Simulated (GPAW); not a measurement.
A calculation with GPAW 26.7.0 of TiTeSe (ASE script, structure typed inline):

Contents of run.py:

```python
from ase import Atoms
from ase.dft.bandgap import bandgap
from ase.io import write
from ase.units import GPa
from gpaw import GPAW, PW

atoms = Atoms(['Te', 'Se', 'Ti'],
              cell=[[3.6851279116, 0.0, 0.0],
                    [-1.8425639558, 3.1914143876, 0.0],
                    [0.0, 0.0, 6.6347506049]],
              scaled_positions=[[0.6666666667, 0.3333333333, 0.25166794],
                                [0.3333333333, 0.6666666667, 0.76961768],
                                [0.0, 0.0, 0.97871539]],
              pbc=True)

calc = GPAW(mode=PW(600),
            xc='PBE',
            kpts={'size': (8, 8, 4), 'gamma': True},
            occupations={'name': 'fermi-dirac', 'width': 0.05},
            nbands=24,
            convergence={'density': 1e-05, 'energy': 1e-05},
            maxiter=150,
            txt='gpaw.txt')
atoms.calc = calc
energy = atoms.get_potential_energy()
forces = atoms.get_forces()
stress = atoms.get_stress()
calc.write('gs.gpw')
write('result.traj', atoms)
print(f'Energy: {energy:.6f} eV')
print('Forces (eV/A):')
print(forces.round(4))
print('Stress (GPa):', (stress / GPa).round(3))
print('Fermi level:', round(calc.get_fermi_level(), 4), 'eV')
print(f'Gap: {bandgap(calc)[0]:.4f} eV, direct: {bandgap(calc, direct=True)[0]:.4f} eV')
```

Potentials or basis: GPAW PAW data sets (gpaw-data 1.2.1), pw.

The run is started by

```bash
$ OMP_NUM_THREADS=1 python run.py
```

The cell comes from a database or a generator and needn't be the stable form of this composition.

Write the same calculation in another form: native input, Cartesian positions.

As run:

The input run.py:

```python
from ase.io import read
from gpaw import PW
from gpaw.dft import DFT

atoms = read('TiTeSe.xyz')

dft = DFT(atoms,
          mode=PW(600),
          xc='PBE',
          kpts={'size': (8, 8, 4), 'gamma': True},
          occupations={'name': 'fermi-dirac', 'width': 0.05},
          nbands=24,
          convergence={'density': 1e-05, 'energy': 1e-05},
          maxiter=150,
          txt='gpaw.txt')
print(f'Energy: {dft.calculate_energy():.6f} eV')
print('Forces (eV/A):')
print(dft.calculate_forces().round(4))
print('Stress (eV/A^3):', dft.calculate_stress().round(6))
dft.write_gpw_file('gs.gpw')
```

Contents of TiTeSe.xyz:

```xyz
3
Lattice="3.6851279116 0.0000000000 0.0000000000 -1.8425639558 3.1914143876 0.0000000000 0.0000000000 0.0000000000 6.6347506049" Properties=species:S:1:pos:R:3 pbc="T T T"
Te     1.8425639560      1.0638047958      1.6697540171
Se    -0.0000000002      2.1276095918      5.1062213679
Ti     0.0000000000      0.0000000000      6.4935325258
```

Potentials or basis: GPAW PAW data sets (gpaw-data 1.2.1), pw.

Command:

```console
$ OMP_NUM_THREADS=1 python run.py
```

Both were run:

|  | ASE script, structure typed inline | native input, Cartesian positions |
| --- | --- | --- |
| Pressure | 0.2 GPa | 0.2 GPa |
| Largest force | 0.181 eV/Å | 0.181 eV/Å |
| Band gap on the k mesh | none (metal or under the smearing width) | none (metal or under the smearing width) |

Keys that steer only the numerical path or the files written may differ.

Caveat: this functional lacks dispersion, which binds the layers, so the pressure and a relaxed spacing across them are unreliable.

Two timed runs behind this (PBE single point; inputs of 3 atoms) took 37 s of wall time each, on one thread of Arm Neoverse V2. The hosts were shared with other jobs, which can slow a run.
